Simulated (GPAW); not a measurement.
# ZrAl3 (Pm-3m) in GPAW: convergence with bands over the usual count

Aim: find how far bands over the usual count must go before the results for ZrAl3 settle, at PBE. This setting moves, with any that are tied to it; all else stays.

All numbers are computed with GPAW 26.7.0; they aren't measurements. Logs are shortened: lines on timing, memory, paths and dates and some standing lists are left out, and cuts for length are marked. The log counts tension as positive stress, the text compression.

### Step 1. Starting point

It takes space group Pm-3m (No. 221, cubic). Conventional cell: a = 4.082 Å, b = 4.082 Å, c = 4.082 Å, α = 90.00°, β = 90.00°, γ = 90.00°. Zr (site symmetry m-3m) is surrounded by 12 Al at 2.89 Å. Around Al (site symmetry 4/mmm) lie 4 Zr at 2.89 Å and 8 Al at 2.89 Å.

The cell comes from a database or a generator and needn't be the stable form of this composition.

### Step 2. With bands over the usual count 0.72

run.py

```python
from ase.dft.bandgap import bandgap
from ase.io import read, write
from ase.units import GPa
from gpaw import GPAW, PW

atoms = read('ZrAl3.xyz')

calc = GPAW(mode=PW(600),
            xc='PBE',
            kpts={'size': (7, 7, 7), 'gamma': True},
            occupations={'name': 'fermi-dirac', 'width': 0.05},
            nbands=17,
            convergence={'density': 1e-05, 'energy': 1e-05},
            maxiter=100,
            txt='gpaw.txt')
atoms.calc = calc
energy = atoms.get_potential_energy()
forces = atoms.get_forces()
stress = atoms.get_stress()
calc.write('gs.gpw')
write('result.traj', atoms)
print(f'Energy: {energy:.6f} eV')
print('Forces (eV/A):')
print(forces.round(4))
print('Stress (GPa):', (stress / GPa).round(3))
print('Fermi level:', round(calc.get_fermi_level(), 4), 'eV')
print(f'Gap: {bandgap(calc)[0]:.4f} eV, direct: {bandgap(calc, direct=True)[0]:.4f} eV')
```

ZrAl3.xyz

```xyz
4
Lattice="4.0819598100 0.0000000000 0.0000000000 0.0000000000 4.0819598100 0.0000000000 0.0000000000 0.0000000000 4.0819598100" Properties=species:S:1:pos:R:3 pbc="T T T"
Zr     0.0000000000      0.0000000000      0.0000000000
Al     2.0409799050      2.0409799050      0.0000000000
Al     2.0409799050      0.0000000000      2.0409799050
Al     0.0000000000      2.0409799050      2.0409799050
```

Potentials or basis: GPAW PAW data sets (gpaw-data 1.2.1), pw.

The run is started by

```bash
OMP_NUM_THREADS=1 python run.py
```

Run time: 12 s. Hardware: 1 thread of Arm Neoverse V2, shared host; peak memory 0.16 GiB.

Results:

```
Free energy            : -20.4776 eV
Pressure               : 1.7 GPa
Band gap on the k mesh : none (metal or under the smearing width)
```

### Step 3. With bands over the usual count 0.8

run.py, as its differences from that of step 2:

```diff
@@ -11,3 +11,3 @@
             occupations={'name': 'fermi-dirac', 'width': 0.05},
-            nbands=17,
+            nbands=19,
             convergence={'density': 1e-05, 'energy': 1e-05},
```

ZrAl3.xyz is that of step 2.

Potentials or basis: GPAW PAW data sets (gpaw-data 1.2.1), pw.

The run is started by

```bash
OMP_NUM_THREADS=1 python run.py
```

It took 13 s on 1 thread of Arm Neoverse V2, shared host; peak memory 0.17 GiB.

Results (log left out):

| Property | Result |
| --- | --- |
| Free energy | -20.4776 eV |
| Pressure | 1.7 GPa |
| Band gap on the k mesh | none (metal or under the smearing width) |

### Step 4. With bands over the usual count 0.9

run.py, as its differences from that of step 3:

```diff
@@ -11,3 +11,3 @@
             occupations={'name': 'fermi-dirac', 'width': 0.05},
-            nbands=19,
+            nbands=21,
             convergence={'density': 1e-05, 'energy': 1e-05},
```

ZrAl3.xyz is that of step 3.

The run is started by

```bash
OMP_NUM_THREADS=1 python run.py
```

Wall time 14 s (1 thread of Arm Neoverse V2, shared host); peak memory 0.17 GiB.

Results (log left out):

```yaml
Free_energy: -20.4776 eV
Pressure: 1.7 GPa
Band_gap_on_the_k_mesh: none (metal or under the smearing width)
```

### Step 5. With bands over the usual count 1

run.py, as its differences from that of step 4:

```diff
@@ -11,3 +11,3 @@
             occupations={'name': 'fermi-dirac', 'width': 0.05},
-            nbands=21,
+            nbands=23,
             convergence={'density': 1e-05, 'energy': 1e-05},
```

ZrAl3.xyz is that of step 4.

The run is started by

```bash
OMP_NUM_THREADS=1 python run.py
```

Wall time 15 s (1 thread of Arm Neoverse V2, shared host); peak memory 0.17 GiB.

It converged, with:

```
Free energy            : -20.4776 eV
Pressure               : 1.7 GPa
Band gap on the k mesh : none (metal or under the smearing width)
```

### Step 6. With bands over the usual count 1.3

run.py, as its differences from that of step 5:

```diff
@@ -11,3 +11,3 @@
             occupations={'name': 'fermi-dirac', 'width': 0.05},
-            nbands=23,
+            nbands=30,
             convergence={'density': 1e-05, 'energy': 1e-05},
```

ZrAl3.xyz is that of step 5.

Potentials or basis: GPAW PAW data sets (gpaw-data 1.2.1), pw.

The run is started by

```bash
OMP_NUM_THREADS=1 python run.py
```

Run time: 19 s. Hardware: 1 thread of Arm Neoverse V2, shared host; peak memory 0.18 GiB.

Results (log left out):

* Free energy: -20.4776 eV
* Pressure: 1.7 GPa
* Band gap on the k mesh: none (metal or under the smearing width)

### Step 7. With bands over the usual count 1.7

run.py, as its differences from that of step 6:

```diff
@@ -11,3 +11,3 @@
             occupations={'name': 'fermi-dirac', 'width': 0.05},
-            nbands=30,
+            nbands=39,
             convergence={'density': 1e-05, 'energy': 1e-05},
```

ZrAl3.xyz is that of step 6.

The run is started by

```bash
OMP_NUM_THREADS=1 python run.py
```

Wall time 25 s (1 thread of Arm Neoverse V2, shared host); peak memory 0.18 GiB.

Results (log left out):

```
Free energy            : -20.4776 eV
Pressure               : 1.7 GPa
Band gap on the k mesh : none (metal or under the smearing width)
```

### Step 8. With bands over the usual count 2.5

run.py, as its differences from that of step 7:

```diff
@@ -11,3 +11,3 @@
             occupations={'name': 'fermi-dirac', 'width': 0.05},
-            nbands=39,
+            nbands=57,
             convergence={'density': 1e-05, 'energy': 1e-05},
```

ZrAl3.xyz is that of step 7.

Potentials or basis: GPAW PAW data sets (gpaw-data 1.2.1), pw.

The run is started by

```bash
OMP_NUM_THREADS=1 python run.py
```

gpaw.txt:

```text
__  _  _
 | _ |_)|_||  |
 |__||  | ||/\| - 26.7.0

Input parameters:
  mode=PW(ecut=600.0),
  convergence={'density': 1e-05, 'energy': 1e-05},
  kpts=MonkhorstPack(size=(7, 7, 7), gamma=True),
  maxiter=100,
  nbands=57,
  occupations=Occupations(name='fermi-dirac', width=0.05),
  xc=XC(name='PBE')

Diagonalizing LCAO Hamiltonian
Converting LCAO to pw mode
    .---------.
   /|         |
  / |         |
 *  |         |
 | Al         |
 |  .---------.
 | /  All    /
 |/         /
 Zr--------*

Atoms  # Å, Bohr magnetons
|   | symbol |        x |        y |        z |    initial magnetic moments |
|---|--------|----------|----------|----------|-----------------------------|
| 0 |     Zr | 0.000000 | 0.000000 | 0.000000 | ( 0.0000,  0.0000,  0.0000) |
| 1 |     Al | 2.040980 | 2.040980 | 0.000000 | ( 0.0000,  0.0000,  0.0000) |
| 2 |     Al | 2.040980 | 0.000000 | 2.040980 | ( 0.0000,  0.0000,  0.0000) |
| 3 |     Al | 0.000000 | 2.040980 | 2.040980 | ( 0.0000,  0.0000,  0.0000) |

Unit cell  # Å
| periodic |        x |        y |        z |  lengths |    angles |
|----------|----------|----------|----------|----------|-----------|
|      yes | 4.081960 | 0.000000 | 0.000000 | 4.081960 | 90.000000 |
|      yes | 0.000000 | 4.081960 | 0.000000 | 4.081960 | 90.000000 |
|      yes | 0.000000 | 0.000000 | 4.081960 | 4.081960 | 90.000000 |

Number of symmetries: 48
Symmetry operations  # r_c * U_cc + t_c -> r_c
|    | kind |            matrix            |
|----|------|------------------------------|
|  0 |  E   |  1, 0, 0,  0, 1, 0,  0, 0, 1 |
|  1 |  σ   |  1, 0, 0,  0, 1, 0,  0, 0,-1 |
|  2 |  σ   |  1, 0, 0,  0, 0, 1,  0, 1, 0 |
|  3 |  C4  |  1, 0, 0,  0, 0, 1,  0,-1, 0 |
|  4 |  C4  |  1, 0, 0,  0, 0,-1,  0, 1, 0 |
|  5 |  σ   |  1, 0, 0,  0, 0,-1,  0,-1, 0 |
|  6 |  σ   |  1, 0, 0,  0,-1, 0,  0, 0, 1 |
|  7 |  C2  |  1, 0, 0,  0,-1, 0,  0, 0,-1 |
|  8 |  σ   |  0, 1, 0,  1, 0, 0,  0, 0, 1 |
|  9 |  C2  |  0, 1, 0,  1, 0, 0,  0, 0,-1 |
| 10 |  C3  |  0, 1, 0,  0, 0, 1,  1, 0, 0 |
| 11 |  S6  |  0, 1, 0,  0, 0, 1, -1, 0, 0 |
| 12 |  S6  |  0, 1, 0,  0, 0,-1,  1, 0, 0 |
| 13 |  C3  |  0, 1, 0,  0, 0,-1, -1, 0, 0 |
| 14 |  C4  |  0, 1, 0, -1, 0, 0,  0, 0, 1 |
| 15 |  S4  |  0, 1, 0, -1, 0, 0,  0, 0,-1 |
| 16 |  C3  |  0, 0, 1,  1, 0, 0,  0, 1, 0 |
| 17 |  S6  |  0, 0, 1,  1, 0, 0,  0,-1, 0 |
| 18 |  σ   |  0, 0, 1,  0, 1, 0,  1, 0, 0 |
| 19 |  C4  |  0, 0, 1,  0, 1, 0, -1, 0, 0 |
| 20 |  C2  |  0, 0, 1,  0,-1, 0,  1, 0, 0 |
| 21 |  S4  |  0, 0, 1,  0,-1, 0, -1, 0, 0 |
| 22 |  S6  |  0, 0, 1, -1, 0, 0,  0, 1, 0 |
| 23 |  C3  |  0, 0, 1, -1, 0, 0,  0,-1, 0 |
| 24 |  S6  |  0, 0,-1,  1, 0, 0,  0, 1, 0 |
| 25 |  C3  |  0, 0,-1,  1, 0, 0,  0,-1, 0 |
| 26 |  C4  |  0, 0,-1,  0, 1, 0,  1, 0, 0 |
| 27 |  σ   |  0, 0,-1,  0, 1, 0, -1, 0, 0 |
| 28 |  S4  |  0, 0,-1,  0,-1, 0,  1, 0, 0 |
| 29 |  C2  |  0, 0,-1,  0,-1, 0, -1, 0, 0 |
| 30 |  C3  |  0, 0,-1, -1, 0, 0,  0, 1, 0 |
| 31 |  S6  |  0, 0,-1, -1, 0, 0,  0,-1, 0 |
| 32 |  C4  |  0,-1, 0,  1, 0, 0,  0, 0, 1 |
| 33 |  S4  |  0,-1, 0,  1, 0, 0,  0, 0,-1 |
| 34 |  S6  |  0,-1, 0,  0, 0, 1,  1, 0, 0 |
| 35 |  C3  |  0,-1, 0,  0, 0, 1, -1, 0, 0 |
| 36 |  C3  |  0,-1, 0,  0, 0,-1,  1, 0, 0 |
| 37 |  S6  |  0,-1, 0,  0, 0,-1, -1, 0, 0 |
| 38 |  σ   |  0,-1, 0, -1, 0, 0,  0, 0, 1 |
| 39 |  C2  |  0,-1, 0, -1, 0, 0,  0, 0,-1 |
| 40 |  σ   | -1, 0, 0,  0, 1, 0,  0, 0, 1 |
| 41 |  C2  | -1, 0, 0,  0, 1, 0,  0, 0,-1 |
| 42 |  C2  | -1, 0, 0,  0, 0, 1,  0, 1, 0 |
| 43 |  S4  | -1, 0, 0,  0, 0, 1,  0,-1, 0 |
| 44 |  S4  | -1, 0, 0,  0, 0,-1,  0, 1, 0 |
| 45 |  C2  | -1, 0, 0,  0, 0,-1,  0,-1, 0 |
| 46 |  C2  | -1, 0, 0,  0,-1, 0,  0, 0, 1 |
| 47 |  i   | -1, 0, 0,  0,-1, 0,  0, 0,-1 |

[... 64 lines left out ...]
    |   5s |  2.000 |      -4.438 |    1.323 |
    |   4p |  6.000 |     -32.467 |    1.334 |
    |   5p |  0.000 |      -1.470 |    1.334 |
    |   4d |  2.000 |      -3.600 |    1.244 |
    |    d |        |      23.611 |    1.244 |

    Using partial waves for Zr as LCAO basis

  Al:
    name:    Aluminium
    Z:       13.0
    valence: 3
    core:    10
    charge:  0.0  # [|e|]
    compensation charges:
      type: gauss
      rc: 0.34  # [Å]
      lmax: 2
    cutoffs:
      filter: 1.91  # [Å]
      core: 2.36  # [Å]
    projectors
    | kind |    occ | energy [eV] | rcut [Å] |
    |------|--------|-------------|----------|
    |   3s |  2.000 |      -7.753 |    1.085 |
    |   3p |  1.000 |      -2.712 |    1.085 |
    |    s |        |      19.459 |    1.085 |
    |    p |        |      24.499 |    1.085 |
    |    d |        |       0.000 |    1.085 |

    Using partial waves for Al as LCAO basis

Reference energy: -117703.841030  # eV

eigensolver:
  PPCG
  Converge bands: occupied
  niter=2

density mixing:
  MSR1-Mixer
  Pratt-step length: 0.05
  Maximum mixing coefficient: 0.75
  Old densities: 10
  SVD Regularization: 0.005
  Good broyden scale: 1.0
  Trust region scale: 1.0
  Backstep threshold: 4.0
  History deletion threshold: 6.0
  Fourier metric: weight=20.0, sigma=0.015

occupation numbers:
  Fermi-Dirac:
    width: 0.0500  # eV

poisson solver:
  ecut: 4800.0  # eV

xc functional:
  name: PBE with 2 nearest neighbor stencil

convergence criteria:
- Maximum integral of absolute [dens]ity change: 1e-05 electrons / valence electron
- Maximum [total energy] change in last 3 cyles: 1e-05 eV / valence electron
- Maximum integral of absolute [eigenst]ate change: 4e-08 eV^2 / valence electron
maximum number of iterations: 100

SCF iterations
|iter     | |      energy | eigst |  dens |
|---------|-|-------------|-------|-------|
|iter:   1| |  -20.144020 | +0.70 |       |
|iter:   2| |  -20.540748 | -1.46 | -1.16 |
|iter:   3| |  -44.577570 | -0.44 | -1.15 |
|iter:   4| |  -21.061610 | -1.09 | -0.25 |
|iter:   5| |  -20.485915 | -1.87 | -1.05 |
|iter:   6| |  -20.466735 | -3.72 | -1.79 |
|iter:   7| |  -20.468434 | -4.00 | -2.19 |
|iter:   8| |  -20.468025 | -5.30 | -2.68 |
|iter:   9| |  -20.468034 | -6.60 | -3.48 |
|iter:  10| |  -20.468034c| -8.22c| -4.15 |
|iter:  11| |  -20.468033c| -8.58c| -4.94 |
|iter:  12| |  -20.468033c| -9.61c| -5.86c|

Converged in 12 steps
Energy contributions relative to reference atoms: (reference = -117703.841030)

Energy contributions:
  Kinetic:          20.348444
  Coulomb:         -13.946866
  Zero:              0.358454
  External:          0.000000
  Xc:              -27.218467
  Entropy:          -0.019198
  Spinorbit:         0.000000
  ----------------------------
  Free energy:     -20.477632
  Extrapolated:    -20.468033

dipole moment: (-21.873073, -21.873073, -21.873073)  # |e|*Ang

Fermi level: 8.835
Eigenvalues  # (at kpt = [0.000, 0.000, 0.000])
| band index |      eig [eV] | occ [0-2] |
|------------|---------------|-----------|
|          0 |       -40.045 |     2.000 |
|        ... |               |           |
|          2 |       -18.178 |     2.000 |
|          3 |       -18.178 |     2.000 |
|          4 |        -1.620 |     2.000 |
|          5 |         5.112 |     2.000 |
|          6 |         5.112 |     2.000 |
|          7 |         6.784 |     2.000 |
[... 8 lines left out ...]
|         16 |        13.414 |     0.000 |
|         17 |        13.879 |     0.000 |
|        ... |               |           |
|         56 |        42.617 |     0.000 |

No gap
No difference between direct/indirect transitions

Forces  # eV/Ang
|       x |        y |       z |
|---------|----------|---------|
| 0.00000 |  0.00000 | 0.00000 |  # Zr   0
| 0.00000 | -0.00000 | 0.00000 |  # Al   1
| 0.00000 |  0.00000 | 0.00000 |  # Al   2
| 0.00000 |  0.00000 | 0.00000 |  # Al   3

Stress tensor  # eV/Ang^3
|         x |         y |         z |
|-----------|-----------|-----------|
| -0.010645 | -0.000000 |  0.000000 |
| -0.000000 | -0.010645 |  0.000000 |
|  0.000000 |  0.000000 | -0.010645 |

# Writing to gs.gpw (mode='')
```

It took 44 s on 1 thread of Arm Neoverse V2, shared host; peak memory 0.2 GiB.

Results:

```
Free energy            : -20.4776 eV
Pressure               : 1.7 GPa
Band gap on the k mesh : none (metal or under the smearing width)
```

### Step 9. Summary

| bands over the usual count | energy less the tightest run, at zero smearing (meV/atom) | SCF cycles | CPU time (s) | peak memory (GiB) |
| --- | --- | --- | --- | --- |
| 0.72 | 0.00 | 10 | 12 | 0.16 |
| 0.8 | 0.00 | 10 | 13 | 0.17 |
| 0.9 | 0.00 | 10 | 14 | 0.17 |
| 1 | 0.00 | 10 | 15 | 0.17 |
| 1.3 | 0.00 | 10 | 19 | 0.18 |
| 1.7 | 0.00 | 10 | 25 | 0.18 |
| 2.5 | 0.00 | 12 | 44 | 0.2 |

Against the tightest run, the energy stays within 1 meV/atom from 0.72 on. The tightest run that finished is the yardstick and may itself not be fully converged.
